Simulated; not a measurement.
Strain and the gap of YSF (P4/nmm)

YSF (P4/nmm) from a database of computed structures, relaxed with r2SCAN. Space group P4/nmm (No. 129), tetragonal; a = 3.777 Å, c = 6.820 Å in the conventional setting, 16.22 Å³ an atom. Around Y lie 4 F at 2.44 Å and 5 S at 2.81–2.86 Å; around S lie 5 Y at 2.81–2.86 Å; around F lie 4 Y at 2.44 Å.

The axes x, y and z are those of this cell:
```yaml
crystal:
  lattice:
    - [3.77712, 0.00000, 0.00000]
    - [0.00000, 3.77712, 0.00000]
    - [0.00000, 0.00000, 6.81967]
  atoms:
    - { symbol: Y, position: [0.00000, 0.50000, 0.22697] }
    - { symbol: Y, position: [0.50000, 0.00000, 0.77303] }
    - { symbol: S, position: [0.00000, 0.50000, 0.64567] }
    - { symbol: S, position: [0.50000, 0.00000, 0.35433] }
    - { symbol: F, position: [0.00000, 0.00000, 0.00000] }
    - { symbol: F, position: [0.50000, 0.50000, 0.00000] }
```

Unstrained: PBE gives a direct gap of 1.345 eV at Γ. r2SCAN gives a direct gap of 1.770 eV at Γ. HSE06 gives a direct gap of 2.282 eV at Γ. Meshes: PBE 8×8×4, r2SCAN 8×8×4, HSE06 4×4×2. Strains are changes of length per length. After each strain the atoms were relaxed again with r2SCAN within the symmetry that the strain leaves, so tilts or polar shifts that break it weren't tested; points keep the names that they have in the unstrained zone. Calculated for a static, non-magnetic cell.

Changes of the least gap in eV (an overlap counts as a negative gap):
```json
{"strain": "uniaxial +5.41 % along x", "volume change (%)": "+5.4", "space group": "Pmmn", "PBE": "-0.003", "r2SCAN": "-0.012", "HSE06": "-0.007", "energy rise, r2SCAN (meV/atom)": "24.6"}
{"strain": "epitaxial +0.41 % in the xy plane, free normal strain -0.33 %", "volume change (%)": "+0.5", "space group": "P4/nmm", "PBE": "+0.024", "r2SCAN": "+0.025", "HSE06": "+0.026", "energy rise, r2SCAN (meV/atom)": "0.3"}
{"strain": "uniaxial -3.34 % along y", "volume change (%)": "-3.3", "space group": "Pmmn", "PBE": "-0.254", "r2SCAN": "-0.262", "HSE06": "-0.275", "energy rise, r2SCAN (meV/atom)": "11.8"}
```

Uniaxial +5.41 % along x, other directions held. HSE06: the gap goes from 2.282 to 2.275 eV (-0.007 eV); with r2SCAN the top three valence levels at Γ, grouped 2+1 from the top over 199 meV, become 1+1+1 over 395 meV. Stress change with r2SCAN, compression positive: xx -8.29, yy -3.63, zz -3.56 GPa.

Epitaxial +0.41 % in the xy plane, free normal strain -0.33 %. HSE06: the gap goes from 2.282 to 2.308 eV (+0.026 eV). Stress change with r2SCAN, compression positive: xx -0.83, yy -0.83, zz -0.05 GPa.

Uniaxial -3.34 % along y, other directions held. HSE06: the gap goes from 2.282 to 2.007 eV (-0.275 eV); with r2SCAN the top three valence levels at Γ, grouped 2+1 from the top over 199 meV, become 1+1+1 over 352 meV. Stress change with r2SCAN, compression positive: xx +2.79, yy +7.26, zz +2.85 GPa.

The meshes of the hybrids are coarse, so their gaps aren't converged to the digits shown.

The splittings at Γ are without spin-orbit coupling, which regroups them where it is of like size.

Wall time of the runs with 6 atoms in the input: PBE single point (4 runs), 1.9 to 3.9 s each; r2SCAN single point (4 runs), 5 to 8.9 s each; HSE06 single point (4 runs), 23 to 32 s each. They ran on 4 threads of Arm Neoverse V2. Launch command: `dft run input.yaml --threads 4 --pin off --max-ram 4608MiB --backend cpu --events-out ev --progress --plain --runs-dir out`. This isn't a like-for-like benchmark. The hosts were shared with other jobs. The program was a development build.
